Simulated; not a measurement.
**LuAu: relaxation of cell and atoms**

All numbers below come from DFT, r2SCAN, PAW with the program's default frozen-core files, scalar-relativistic.

Command: `dft run input.yaml --threads 1 --pin off --max-ram 2048MiB --backend cpu --events-out ev --progress --plain --runs-dir out` The run took 69 s on 1 thread of Arm Neoverse N1, on a shared host, peak memory 0.5 GiB.

```yaml
crystal:
  lattice:
    - [3.5875108153, 0.0, 0.0]
    - [0.0, 3.5875108153, 0.0]
    - [0.0, 0.0, 3.5875108153]
  atoms:
    - { symbol: Lu, position: [0.5, 0.5, 0.5] }
    - { symbol: Au, position: [0.0, 0.0, 0.0] }
kpoints:
  mp_grid: { grid: [9, 9, 9] }
scf:
  occupations: { method: fermi_dirac, width: 0.05 }
hamiltonian:
  xc: r2scan
  pseudopotentials: { kind: paw }
output:
  forces: true
  stress: true
  efg: { contact_densities: true }
relax:
  f_tol: 0.005
  max_steps: 80
  cell: {}
```

No spin–orbit coupling, which matters for the heavy atoms here.

Structure from Materials Project entry mp-11249 (possibly hypothetical). The listed cell was then made from it by scaling, straining or moving an atom.

The cutoff is 500 eV; energies and pressures of the walk include the program's estimate of the Pulay term. The PAW files were made with PBE; their cores are remade for this functional.

Each frame lists the cell vectors (Å), then Cartesian positions (Å); symmetry keeps all forces zero. Free energies count from the first step, -27909.0082 eV.

The walk took 5 evaluations in all; steps that aren't listed are left out.

Step 1: E = 0.0 meV, P = -6.35 GPa

```
cell 3.5875 0.0000 0.0000 0.0000 3.5875 0.0000 0.0000 0.0000 3.5875
Lu    1.7938    1.7938    1.7938
Au    0.0000    0.0000    0.0000
```

Step 2: E = +21.6 meV, P = 9.70 GPa, step rejected

```
cell 3.4171 0.0000 0.0000 0.0000 3.4171 0.0000 0.0000 0.0000 3.4171
Lu    1.7085    1.7085    1.7085
Au    0.0000    0.0000    0.0000
```

Step 3: E = -65.3 meV, P = -0.97 GPa

```
cell 3.5161 0.0000 0.0000 0.0000 3.5161 0.0000 0.0000 0.0000 3.5161
Lu    1.7580    1.7580    1.7580
Au    0.0000    0.0000    0.0000
```

Question: How does the relaxation end?

Answer: It converges, with a = 3.506 Å, b = 3.506 Å, c = 3.506 Å, α = 90.00°, β = 90.00°, γ = 90.00° (conventional cell, space group Pm-3m). The last solve (on a basis chosen afresh for the final cell, so its energy is not quite comparable) gives E = -65.8 meV, P = -0.04 GPa:
```
cell 3.5055 0.0000 0.0000 0.0000 3.5055 0.0000 0.0000 0.0000 3.5055
Lu    1.7528    1.7528    1.7528
Au    0.0000    0.0000    0.0000
```
